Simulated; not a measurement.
## YIn3: stiffness from a series of strains

```yaml
crystal:
  lattice:
    - [4.60000, 0.00000, 0.00000]
    - [0.00000, 4.60000, 0.00000]
    - [0.00000, 0.00000, 4.60000]
  atoms:
    - { symbol: Y, position: [0.00000, 0.00000, 0.00000] }
    - { symbol: In, position: [0.00000, 0.50000, 0.50000] }
    - { symbol: In, position: [0.50000, 0.00000, 0.50000] }
    - { symbol: In, position: [0.50000, 0.50000, 0.00000] }
```

Atom numbers follow the list: Y1, In2, In3, In4.

The cell is COD entry 1539399, as deposited and not checked against the literature; nothing was relaxed.

Spin–orbit coupling is left out, though it moves levels of the heavy atoms by tenths of an eV or more.

These are results of DFT, PBEsol, all-electron LAPW, scalar-relativistic, not measurements.

Numerical set-up: a Γ-centred 8×8×8 k mesh, Fermi–Dirac smearing of 0.08 eV, basis error target 1 meV/atom, no spin polarisation.

The strain is applied along the Cartesian axes of the cell as listed (the other components stay zero). Fractional coordinates are held (clamped ions).

σ is the change of stress from the unstrained cell, whose pressure is -1.28 GPa (positive in compression); in σ tension is positive, so slopes are stress–strain coefficients at that pressure. In a metal the k mesh adds noise.

Only quantities that a quadratic follows smoothly over the whole series are listed; rougher ones are left out.

```
    εzz  σzz (GPa)  σxx (GPa)
-0.0200      -2.07      -0.81
 0.0000       0.00       0.00
 0.0100       0.94       0.36
 0.0200       1.83       0.69
```

Problem. Fit the series and read off the stiffness at zero strain.

Solution. Least-squares fits y = p0 + p1 x + p2 x² to the rows give σzz (GPa): p1 = 97.5, p2 = -300; σxx (GPa): p1 = 37.5, p2 = -150. So C11 = 97 GPa and C12 = 37 GPa, which gives B = (C11 + 2 C12)/3 = 57 GPa.

Problem. One run, at εzz = -0.0100, is withheld. Predict its row.

Solution. The fits give -1.01, -0.39; the run gave -1.00, -0.39.

Cost: 5 timed runs behind this (inputs of 4 atoms) needed 65 to 72 s of wall time each (median 68 s), on one thread of Arm Neoverse V2 or Intel Xeon Platinum 8488C (Sapphire Rapids). Launch command: `dft run input.yaml --threads 1 --pin off --max-ram 4096MiB --backend cpu --events-out ev --progress --plain --runs-dir out`. The hosts were shared, and the program was a development build.
